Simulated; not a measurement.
**Property card for Zr2AlC**

Theory: DFT r2SCAN, scalar-relativistic, plane waves, PAW.

Cutoff 500 eV; k points 12×12×4 on the computed 8-atom cell (Γ-centred); Gaussian smearing, width 0.10 eV; no spin polarisation.

The structure is relaxed at this level of theory with its symmetry kept. Whether it is the stable form of this composition wasn't checked.

Symmetry: P6_3/mmc, No. 194, hexagonal system. The conventional cell has a = 3.319 Å, b = 3.319 Å, c = 14.593 Å, α = 90.00°, β = 90.00°, γ = 120.00°. Zr (site symmetry 3m) is surrounded by 3 C at 2.30 Å. Al (site symmetry -6m2) is surrounded by 6 Zr at 3.06 Å and 6 Al at 3.32 Å. C (site symmetry -3m) is surrounded by 6 Zr at 2.30 Å.

```
Volume per atom                                                   : 17.40 Å³
Formation energy from the elements' standard states (uncorrected) : -0.748 eV/atom
Generalised Kohn–Sham band gap                                    : none (metal)
Density of states at the Fermi level                              : 2.45 states/eV per cell
Löwdin character within 0.5 eV of the Fermi level                 : Zr 4d 75 %, Al 3p 14 %
Bulk modulus                                                      : 129 GPa
Its pressure derivative                                           : 4.1
Bader charges (e)                                                 : Zr (4 in the cell) 1.57, Al (2 in the cell) -0.95, C (2 in the cell) -2.19
```

Cost: 9 runs of about 27 core-minutes in all, on Intel Xeon Platinum 8259CL (Skylake/Cascade Lake) (shared hosts).